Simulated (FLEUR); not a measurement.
# TiAu (P-6m2) in FLEUR: a series of runs, part 2 of 2

FLEUR MaX-R8.1 (later development tree). Earlier steps stand in the parts before.

### 3 Equation of state, SCAN, 16.53 Å³/atom (volume scaled by 0.94)

Changes to inp.xml since step 2:

```diff
@@ -27,3 +27,3 @@
       <xi:include xmlns:xi="http://www.w3.org/2001/XInclude" href="sym.xml"> </xi:include>
-      <bulkLattice scale="1.0">
+      <bulkLattice scale="0.9795861087">
          <bravaisMatrix>
@@ -37,3 +37,3 @@
       <species name="Gold (Au)" element="Au" atomicNumber="79">
-         <mtSphere radius="2.5" gridPoints="827" logIncrement="0.016"/>
+         <mtSphere radius="2.42" gridPoints="827" logIncrement="0.016"/>
          <atomicCutoffs lmax="10" lnonsphr="10"/>
@@ -52,3 +52,3 @@
       <species name="Titanium (Ti)" element="Ti" atomicNumber="22">
-         <mtSphere radius="2.5" gridPoints="827" logIncrement="0.015"/>
+         <mtSphere radius="2.42" gridPoints="827" logIncrement="0.015"/>
          <atomicCutoffs lmax="10" lnonsphr="10"/>
```

Potentials or basis: all-electron, FLAPW.

Run with:

```sh
> inpgen -f crystal.txt -profile fastHighL
> # inp.xml edited to the form shown
> fleur_MPI
```

The log of the run:

```text
Welcome to FLEUR        (www.flapw.de)
      MaX-Release 8.1          (www.max-centre.eu)
 func_ids         267         263         267         263
 MetaGGA potential functional detected - V_tau will be computed
 Auxiliary Potential for radial basis: exchange=         117  correlation=         130
The functional 'SCAN exchange of Sun, Ruzsinszky, and Perdew' is an exchange functional, it belongs to the 'MGGA' family and is defined in the reference(s):
[1] J. Sun, A. Ruzsinszky, and J. P. Perdew.,  Phys. Rev. Lett. 115, 036402 (2015)
The functional 'SCAN correlation of Sun, Ruzsinszky, and Perdew' is a correlation functional, it belongs to the 'MGGA' family and is defined in the reference(s):
[1] J. Sun, A. Ruzsinszky, and J. P. Perdew.,  Phys. Rev. Lett. 115, 036402 (2015)
 Using same functional for VXC and EXC

 ========== k-point set info ==========
 Selected k-point list: default-1
 k-point list type: mesh
 10 x 10 x 6
 Number of k points: 56

 ------------Calculation Setup---------------------------
 Number of MPI-tasks      :            1
 Number of PE/node        :            1
 Number of OMP-threads    :            1
 Most efficient MPI parallelization for:
           1           2           4           7           8          14          28          56
 Additional eigenvalue parallelization possible
 Number of basis functions:          346
 Approximate size of matrices (H+S) per k-point:         0.004 GB
 --------------------------------------------------------
The functional 'Hammer, Hansen, and Norskov' is an exchange functional, it belongs to the 'GGA' family and is defined in the reference(s):
[1] B. Hammer, L. B. Hansen, and J. K. Nørskov.,  Phys. Rev. B 59, 7413 (1999)
The functional 'Perdew, Burke & Ernzerhof' is a correlation functional, it belongs to the 'GGA' family and is defined in the reference(s):
[1] J. P. Perdew, K. Burke, and M. Ernzerhof.,  Phys. Rev. Lett. 77, 3865 (1996)
[2] J. P. Perdew, K. Burke, and M. Ernzerhof.,  Phys. Rev. Lett. 78, 1396 (1997)
 Using same functional for VXC and EXC
 Using auxiliary GGA potential for the first iteration of MetaGGA calculation.
 Reset of history
 Reset of history
 Iteration:     1   Distance:      54.83184151 me/bohr^3
The functional 'Hammer, Hansen, and Norskov' is an exchange functional, it belongs to the 'GGA' family and is defined in the reference(s):
[1] B. Hammer, L. B. Hansen, and J. K. Nørskov.,  Phys. Rev. B 59, 7413 (1999)
The functional 'Perdew, Burke & Ernzerhof' is a correlation functional, it belongs to the 'GGA' family and is defined in the reference(s):
[1] J. P. Perdew, K. Burke, and M. Ernzerhof.,  Phys. Rev. Lett. 77, 3865 (1996)
[2] J. P. Perdew, K. Burke, and M. Ernzerhof.,  Phys. Rev. Lett. 78, 1396 (1997)
 Using same functional for VXC and EXC
 Iteration:     2   Distance:      47.94092950 me/bohr^3
The functional 'Hammer, Hansen, and Norskov' is an exchange functional, it belongs to the 'GGA' family and is defined in the reference(s):
[1] B. Hammer, L. B. Hansen, and J. K. Nørskov.,  Phys. Rev. B 59, 7413 (1999)
The functional 'Perdew, Burke & Ernzerhof' is a correlation functional, it belongs to the 'GGA' family and is defined in the reference(s):
[1] J. P. Perdew, K. Burke, and M. Ernzerhof.,  Phys. Rev. Lett. 77, 3865 (1996)
[2] J. P. Perdew, K. Burke, and M. Ernzerhof.,  Phys. Rev. Lett. 78, 1396 (1997)
 Using same functional for VXC and EXC
 Iteration:     3   Distance:      45.30941141 me/bohr^3
The functional 'Hammer, Hansen, and Norskov' is an exchange functional, it belongs to the 'GGA' family and is defined in the reference(s):
[1] B. Hammer, L. B. Hansen, and J. K. Nørskov.,  Phys. Rev. B 59, 7413 (1999)
The functional 'Perdew, Burke & Ernzerhof' is a correlation functional, it belongs to the 'GGA' family and is defined in the reference(s):
[1] J. P. Perdew, K. Burke, and M. Ernzerhof.,  Phys. Rev. Lett. 77, 3865 (1996)
[2] J. P. Perdew, K. Burke, and M. Ernzerhof.,  Phys. Rev. Lett. 78, 1396 (1997)
 Using same functional for VXC and EXC
 Iteration:     4   Distance:      23.96230671 me/bohr^3
The functional 'Hammer, Hansen, and Norskov' is an exchange functional, it belongs to the 'GGA' family and is defined in the reference(s):
[1] B. Hammer, L. B. Hansen, and J. K. Nørskov.,  Phys. Rev. B 59, 7413 (1999)
The functional 'Perdew, Burke & Ernzerhof' is a correlation functional, it belongs to the 'GGA' family and is defined in the reference(s):
[1] J. P. Perdew, K. Burke, and M. Ernzerhof.,  Phys. Rev. Lett. 77, 3865 (1996)
[2] J. P. Perdew, K. Burke, and M. Ernzerhof.,  Phys. Rev. Lett. 78, 1396 (1997)
 Using same functional for VXC and EXC
 Iteration:     5   Distance:      10.46095977 me/bohr^3
The functional 'Hammer, Hansen, and Norskov' is an exchange functional, it belongs to the 'GGA' family and is defined in the reference(s):
[... 74 lines left out ...]
 Using same functional for VXC and EXC
 Iteration:    16   Distance:       0.00338362 me/bohr^3
The functional 'Hammer, Hansen, and Norskov' is an exchange functional, it belongs to the 'GGA' family and is defined in the reference(s):
[1] B. Hammer, L. B. Hansen, and J. K. Nørskov.,  Phys. Rev. B 59, 7413 (1999)
The functional 'Perdew, Burke & Ernzerhof' is a correlation functional, it belongs to the 'GGA' family and is defined in the reference(s):
[1] J. P. Perdew, K. Burke, and M. Ernzerhof.,  Phys. Rev. Lett. 77, 3865 (1996)
[2] J. P. Perdew, K. Burke, and M. Ernzerhof.,  Phys. Rev. Lett. 78, 1396 (1997)
 Using same functional for VXC and EXC
 Iteration:    17   Distance:       0.00054642 me/bohr^3
The functional 'Hammer, Hansen, and Norskov' is an exchange functional, it belongs to the 'GGA' family and is defined in the reference(s):
[1] B. Hammer, L. B. Hansen, and J. K. Nørskov.,  Phys. Rev. B 59, 7413 (1999)
The functional 'Perdew, Burke & Ernzerhof' is a correlation functional, it belongs to the 'GGA' family and is defined in the reference(s):
[1] J. P. Perdew, K. Burke, and M. Ernzerhof.,  Phys. Rev. Lett. 77, 3865 (1996)
[2] J. P. Perdew, K. Burke, and M. Ernzerhof.,  Phys. Rev. Lett. 78, 1396 (1997)
 Using same functional for VXC and EXC
 Iteration:    18   Distance:       0.00079144 me/bohr^3
The functional 'Hammer, Hansen, and Norskov' is an exchange functional, it belongs to the 'GGA' family and is defined in the reference(s):
[1] B. Hammer, L. B. Hansen, and J. K. Nørskov.,  Phys. Rev. B 59, 7413 (1999)
The functional 'Perdew, Burke & Ernzerhof' is a correlation functional, it belongs to the 'GGA' family and is defined in the reference(s):
[1] J. P. Perdew, K. Burke, and M. Ernzerhof.,  Phys. Rev. Lett. 77, 3865 (1996)
[2] J. P. Perdew, K. Burke, and M. Ernzerhof.,  Phys. Rev. Lett. 78, 1396 (1997)
 Using same functional for VXC and EXC
 Iteration:    19   Distance:       0.00007457 me/bohr^3

 ********************************************************************
 Run finished successfully
 Stop message:
   all done
 ********************************************************************
```

Run time: 92 s. Hardware: 1 thread of Arm Neoverse V1, shared host; peak memory 0.11 GiB.

Results:

| Property | Result |
| --- | --- |
| Free energy | -541536.4902 eV |
| Band gap on the k mesh | none (metal or under the smearing width) |
| Valence electrons inside the program's atomic spheres | Au 17.30; Ti 10.36 (radii Au 2.42, Ti 2.42 bohr) |

Caveat: the meta-GGA is that of a development version, with a GGA for the radial functions and cores and without core tails.

### 4 Equation of state, SCAN, 16.88 Å³/atom (volume scaled by 0.96)

Changes to inp.xml since step 3:

```diff
@@ -27,3 +27,3 @@
       <xi:include xmlns:xi="http://www.w3.org/2001/XInclude" href="sym.xml"> </xi:include>
-      <bulkLattice scale="0.9795861087">
+      <bulkLattice scale="0.9864848297">
          <bravaisMatrix>
```

Run with:

```sh
> inpgen -f crystal.txt -profile fastHighL
> # inp.xml edited to the form shown
> fleur_MPI
```

Run time: 94 s. Hardware: 1 thread of Arm Neoverse V1, shared host; peak memory 0.11 GiB.

Results (log left out):

```
Free energy                                           : -541536.4936 eV
Band gap on the k mesh                                : none (metal or under the smearing width)
Valence electrons inside the program's atomic spheres : Au 17.28; Ti 10.32 (radii Au 2.42, Ti 2.42 bohr)
```

Caveat: the meta-GGA is that of a development version, with a GGA for the radial functions and cores and without core tails.

### 5 Equation of state, SCAN, 17.59 Å³/atom

Changes to inp.xml since step 4:

```diff
@@ -27,3 +27,3 @@
       <xi:include xmlns:xi="http://www.w3.org/2001/XInclude" href="sym.xml"> </xi:include>
-      <bulkLattice scale="0.9864848297">
+      <bulkLattice scale="1.0000000000">
          <bravaisMatrix>
```

Run with:

```sh
> inpgen -f crystal.txt -profile fastHighL
> # inp.xml edited to the form shown
> fleur_MPI
```

Wall time 95 s (1 thread of Arm Neoverse V1, shared host); peak memory 0.11 GiB.

Results (log left out):

| Quantity | Value |
| --- | --- |
| Free energy | -541536.4619 eV |
| Band gap on the k mesh | none (metal or under the smearing width) |
| Valence electrons inside the program's atomic spheres | Au 17.24; Ti 10.26 (radii Au 2.42, Ti 2.42 bohr) |

Caveat: the meta-GGA is that of a development version, with a GGA for the radial functions and cores and without core tails.

### 6 Equation of state, SCAN, 18.29 Å³/atom (volume scaled by 1.04)

Changes to inp.xml since step 5:

```diff
@@ -27,3 +27,3 @@
       <xi:include xmlns:xi="http://www.w3.org/2001/XInclude" href="sym.xml"> </xi:include>
-      <bulkLattice scale="1.0000000000">
+      <bulkLattice scale="1.0131594038">
          <bravaisMatrix>
```

Potentials or basis: all-electron, FLAPW.

Run with:

```sh
> inpgen -f crystal.txt -profile fastHighL
> # inp.xml edited to the form shown
> fleur_MPI
```

Wall time 1.8 min (1 thread of Arm Neoverse V1, shared host); peak memory 0.11 GiB.

Results (log left out):

| Property | Result |
| --- | --- |
| Free energy | -541536.3884 eV |
| Band gap on the k mesh | none (metal or under the smearing width) |
| Valence electrons inside the program's atomic spheres | Au 17.21; Ti 10.21 (radii Au 2.42, Ti 2.42 bohr) |

Caveat: the meta-GGA is that of a development version, with a GGA for the radial functions and cores and without core tails.

### 7 Equation of state, SCAN, 18.64 Å³/atom (volume scaled by 1.06)

Changes to inp.xml since step 6:

```diff
@@ -27,3 +27,3 @@
       <xi:include xmlns:xi="http://www.w3.org/2001/XInclude" href="sym.xml"> </xi:include>
-      <bulkLattice scale="1.0131594038">
+      <bulkLattice scale="1.0196128224">
          <bravaisMatrix>
```

Run with:

```sh
> inpgen -f crystal.txt -profile fastHighL
> # inp.xml edited to the form shown
> fleur_MPI
```

Wall time 1.7 min (1 thread of Arm Neoverse V1, shared host); peak memory 0.11 GiB.

It converged, with:

```yaml
Free_energy: -541536.3388 eV
Band_gap_on_the_k_mesh: none (metal or under the smearing width)
Valence_electrons_inside_the_program's_atomic_spheres: Au 17.20; Ti 10.19 (radii Au 2.42, Ti 2.42 bohr)
```

Caveat: the meta-GGA is that of a development version, with a GGA for the radial functions and cores and without core tails.

### 8 Equation of state, SCAN

This step only gathers the single runs of the series.

Results:

```yaml
Equilibrium_volume: 16.79 Å³/atom
Bulk_modulus_at_fixed_shape_and_positions: 149 GPa
```

Energy against volume, from the lowest point:
```csv
volume (Å³/atom),energy (meV/atom)
16.533,1.70
16.884,0.00
17.588,15.85
18.291,52.60
18.643,77.41
```

Caveat: the meta-GGA is that of a development version, with a GGA for the radial functions and cores and without core tails; the cell was scaled at fixed shape and fractional positions, which overstates the stiffness of a crystal with free parameters, most of all of layers and chains. Spin-orbit coupling is left out, which matters for the levels of Au.
